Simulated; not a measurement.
## A substitution in NaH

Computed with an electronic-structure code (plane waves, PAW, 420 eV cutoff): PBE, scalar-relativistic, spin polarisation where moments were expected, Gaussian smearing of 0.05 eV.

NaH was relaxed to zero pressure in the COD cell structure.

It takes space group Fm-3m (No. 225, cubic). Conventional cell: a = 4.832 Å, b = 4.832 Å, c = 4.832 Å, α = 90.00°, β = 90.00°, γ = 90.00°. Na (site symmetry m-3m) has 6 H at 2.42 Å as nearest neighbours. H (site symmetry m-3m) is surrounded by 6 Na at 2.42 Å. Neighbours are those within 15 % of a site's shortest distance, so a longer bond may be listed from one end only.

Results for NaH: a (Å) 4.832, V (Å³/atom) 14.10, shortest unlike bond (Å) 2.42, gap (eV) 3.76, B0 (GPa) 23, E_f (eV/atom) -0.20.

Q: All Na is replaced by Rb and the cell relaxed again in the same space group. What comes out?

A: RbH: a (Å) 6.051, V (Å³/atom) 27.69, shortest unlike bond (Å) 3.03, gap (eV) 2.92, B0 (GPa) 11, E_f (eV/atom) -0.16.

The volume changes by +96.4 %, or +25.2 % in mean length, and the shortest unlike bond by 0.61 Å. The bulk modulus goes from 23.2 to 11.4 GPa, as V^−1.1: with like bonding the larger cell is the softer.

Gaps are (generalised) Kohn–Sham gaps. E_f is the formation energy from the elements run alike, at 0 K, without zero-point energy or any correction for the binding of gas molecules; it is good to about 0.01 eV/atom as a calculation.

All runs used the PAW datasets of the set soft_2.

Cost: 10 of the runs behind this (PBE single point; inputs of 2 atoms) took 0.47 to 6.2 s of wall time each (median 0.66 s), on 2 threads of Arm Neoverse V1 or Intel Xeon 6975P-C (Granite Rapids). Launch command: `dft run input.yaml --threads 2 --pin off --max-ram 2662MiB --backend cpu --events-out ev --progress --plain --runs-dir out`. The hosts were shared, so the times are rough. The program was a development build.
